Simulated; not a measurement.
GaSe: a sublattice moved along a line

These are results of an electronic-structure code, DFT LDA, scalar-relativistic, plane waves, PAW, not measurements. Cutoff 420 eV, Γ-centred 3×3×3 k-points, Gaussian smearing of 0.05 eV. The mesh is coarse. No spin polarisation. Energies are free energies at this smearing, counted from the undisturbed cell; pressure is positive in compression.

The starting cell (as given, not relaxed at this level; it stands at -1.0 GPa):

```
CELL_PARAMETERS angstrom
1.88709 1.08951 8.70470
-1.88709 1.08951 8.70470
0.00000 -2.17902 8.70470
ATOMIC_POSITIONS crystal
Ga 0.95319 0.95319 0.95319
Ga 0.04646 0.04646 0.04646
Se 0.24233 0.24233 0.24233
Se 0.42403 0.42403 0.42403
```

The cell holds layers and no dispersion correction was added, so their binding is poorly described.

Every Se atom is moved by x along the Cartesian unit vector (-0.500, -0.866, 0.000); the cell and all other atoms stay fixed.

```tsv
x (Å)	ΔE (meV/cell)	force along x on the moved atoms (eV/Å)	pressure (GPa)	gap on the mesh (eV)
-0.5000	1512.6	6.30	5.7	1.44
-0.2500	365.9	2.96	0.6	1.60
0.0000	0.0	0.00	-1.0	1.61
0.0625	?	-0.72	?	1.61
0.1250	90.7	?	-0.6	?
0.1875	204.8	-2.20	-0.1	1.60
0.3125	575.4	-3.75	1.6	1.58
0.3750	834.9	-4.56	2.7	1.57
0.4375	1146.6	-5.42	4.1	1.53
```

By symmetry 0.5000 repeats -0.5000, -0.3750 repeats 0.3750, 0.2500 repeats -0.2500, -0.1250 repeats 0.1250 in energy; the slope of the energy along the path changes sign there.

(1) Give the withheld values.

## Answers

(1) ΔE (meV/cell) at x (Å) = 0.0625: 22.6; pressure (GPa) at x (Å) = 0.0625: -0.9; force along x on the moved atoms (eV/Å) at x (Å) = 0.1250: -1.46; gap on the mesh (eV) at x (Å) = 0.1250: 1.61.

Cost: 9 runs of about 0.92 core-minutes in all, on AMD EPYC (Zen 3) (shared hosts).